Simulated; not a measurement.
SiO2:

```xyz
12
Lattice="-5.1085 3.9790 2.4783 5.1085 -3.9790 2.4783 5.1085 3.9790 -2.4783" Properties=species:S:1:pos:R:3 pbc="T T T"
Si    4.0681   -2.8378    2.4783
Si    1.0404    6.8167    0.0000
Si    6.1489    1.1412    0.0000
Si   -1.0404    2.8378    2.4783
O     0.0000    0.0000    4.4891
O     0.0000    3.9790    2.0108
O     7.6628    0.6006   -0.2060
O    -2.5543    3.3784    2.2722
O     4.2980   -1.5167    1.5624
O     5.9190    1.5167    1.5624
O     5.9190    2.4623   -0.9158
O    -0.8105    1.5167    1.5624
```

Program: an electronic-structure code. Alike in all runs: potentials or basis built-in PAW; no spin polarisation; cell as given; k mesh 6 × 6 × 6; smearing fermi-dirac 0.05 eV. Hardware: 4 threads of Arm Neoverse V2 (shared host).

Problem. Order these runs on this cell by their wall time, lowest first.
A. task single point; level PBE; cutoff (eV) 300
B. task band structure; level PBEsol; cutoff (eV) 420; points for each segment of the path 10
C. task single point; level PBE; cutoff (eV) 800

Solution. A (5 s), C (25 s), B (56 s).

Caveats: the cutoff lies under the one recommended for these potentials (some runs).
